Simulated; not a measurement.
**LuP5**

Method: r²SCAN, scalar-relativistic; no spin polarisation; PAW, 500 eV, Γ-centred 6×4×6 mesh, 0.05 eV Gaussian smearing; PAW files: the program's generated set soft_2.

```yaml
crystal:
  lattice:
    - [4.91012, 0.00000, 0.00024]
    - [0.00000, 9.29279, 0.00000]
    - [-1.14483, 0.00000, 5.16718]
  atoms:
    - { symbol: Lu, position: [0.99969, 0.75000, 0.34688] }
    - { symbol: Lu, position: [0.00031, 0.25000, 0.65312] }
    - { symbol: P, position: [0.27229, 0.75000, 0.88936] }
    - { symbol: P, position: [0.72771, 0.25000, 0.11064] }
    - { symbol: P, position: [0.61597, 0.59340, 0.95670] }
    - { symbol: P, position: [0.38403, 0.09340, 0.04330] }
    - { symbol: P, position: [0.38403, 0.40660, 0.04330] }
    - { symbol: P, position: [0.61597, 0.90660, 0.95670] }
    - { symbol: P, position: [0.71627, 0.52810, 0.59561] }
    - { symbol: P, position: [0.28373, 0.02810, 0.40439] }
    - { symbol: P, position: [0.28373, 0.47190, 0.40439] }
    - { symbol: P, position: [0.71627, 0.97190, 0.59561] }
```

The chain of runs began from a structure of the Materials Project database, expanded in volume; all values here are this work's own. Such entries can be computed or ordered models and not known phases.

The cell is relaxed to zero pressure at this level.

The cell has space group P2_1/m (read at 0.01 Å). In it the stress is 0.06, 0.04, 0.02, 0.00, 0.00, 0.00 GPa and the largest force component 0.004 eV/Å. Each change below starts from this cell, without further relaxation. Stress is in GPa, positive in compression, in the order xx, yy, zz, yz, xz, xy; energies are counted from the cell above.

Problem. What happens when atom 10 (P) is moved by 0.08 Å along x?

Solution. The energy changes by 45.1 meV per cell, and the force on it along the shift is -1.163 eV/Å (−F/u = 14.53 eV/Å²). Stress: 1.07, 0.00, 0.43, -0.22, 0.16, -0.16. The gap on the mesh goes from 0.37 eV to 0.35 eV.
```
atom  Fx (eV/Å)      Fy      Fz
 Lu1      0.044   0.050   0.018
 Lu2      0.037  -0.024  -0.009
  P3     -0.004  -0.010  -0.014
  P4      0.065   0.025  -0.048
  P5      0.007   0.007   0.010
  P6      0.184   0.077  -0.205
  P7      0.007  -0.010  -0.005
  P8      0.045   0.000  -0.076
  P9      0.009  -0.001  -0.004
 P10     -1.163   0.049   0.080
 P11     -0.013   0.009  -0.001
 P12      0.781  -0.170   0.252
```
In a harmonic crystal the energy would rise by −½F·u = ½ × 14.53 × 0.08² eV = 46.5 meV, which matches.

Problem. What stress follows from an engineering strain of 2 % in yy, atoms carried along?

Solution. -0.87, -3.76, -0.57, 0.00, -0.04, 0.00 GPa; the energy changes by 55.9 meV per cell. The gap on the mesh goes from 0.37 eV to 0.34 eV.
```
atom  Fx (eV/Å)      Fy      Fz
 Lu1     -0.022   0.000  -0.012
 Lu2      0.022   0.000   0.012
  P3      0.148   0.000   0.042
  P4     -0.148   0.000  -0.042
  P5     -0.107  -0.077   0.008
  P6      0.107  -0.077  -0.008
  P7      0.107   0.077  -0.008
  P8     -0.107   0.077   0.008
  P9      0.020  -0.002   0.010
 P10     -0.020  -0.002  -0.010
 P11     -0.020   0.002  -0.010
 P12      0.020   0.002   0.010
```
The change of the stress over the strain gives a clamped-atom stiffness of about 190 GPa for this component, a secant value that lies under the elastic constant in tension and over it in compression, by several per cent for each per cent of strain.
In a harmonic crystal the energy would rise by V(½Cε² − σ₀ε), with σ₀ the stress of the unstrained cell, = 54.7 meV, which matches.

Problem. All atoms and the cell are disturbed at random:
```
CELL_PARAMETERS angstrom
4.91592 -0.06293 0.00583
-0.11911 9.35911 0.00445
-1.14030 0.01715 5.23888
ATOMIC_POSITIONS crystal
Lu 0.00147 0.74749 0.35665
Lu 0.00769 0.25916 0.65676
P 0.27080 0.75017 0.87398
P 0.72212 0.23215 0.11493
P 0.61528 0.59117 0.93971
P 0.39335 0.09506 0.05005
P 0.37233 0.40923 0.03622
P 0.61332 0.91188 0.96543
P 0.74560 0.52397 0.59905
P 0.26741 0.02513 0.40179
P 0.27387 0.48601 0.40193
P 0.71677 0.96857 0.60350
```
Give the energy change, the stress and the forces.

Solution. 936.8 meV per cell; stress -1.47, -0.05, -2.22, 0.53, -0.21, 3.96 GPa. The gap on the mesh goes from 0.37 eV to 0.17 eV.
| atom | Fx (eV/Å) | Fy | Fz |
| --- | --- | --- | --- |
| Lu1 | -0.247 | 0.520 | -0.763 |
| Lu2 | -0.109 | -1.234 | -0.254 |
| P3 | 0.367 | -0.284 | 0.534 |
| P4 | 1.441 | 3.410 | 0.392 |
| P5 | -0.124 | 0.483 | 0.694 |
| P6 | -2.667 | -1.659 | -0.492 |
| P7 | 0.687 | -0.379 | 0.899 |
| P8 | 0.200 | -0.773 | -0.352 |
| P9 | -1.597 | 0.220 | -0.399 |
| P10 | 0.927 | 0.075 | 0.308 |
| P11 | 1.605 | -0.856 | -0.340 |
| P12 | -0.481 | 0.477 | -0.227 |

Spin–orbit coupling, which matters for such heavy elements, is left out.

Time and hardware: 4 timed runs behind this (r2SCAN single point; inputs of 12 atoms) took 13 to 49 s of wall time each, on 4 threads of AMD EPYC 9R45 (Zen 5). Launch command: `dft run input.yaml --threads 4 --pin off --max-ram 8192MiB --backend cpu --events-out ev --progress --plain --runs-dir out`. The hosts were shared with other jobs. The program was a development build.
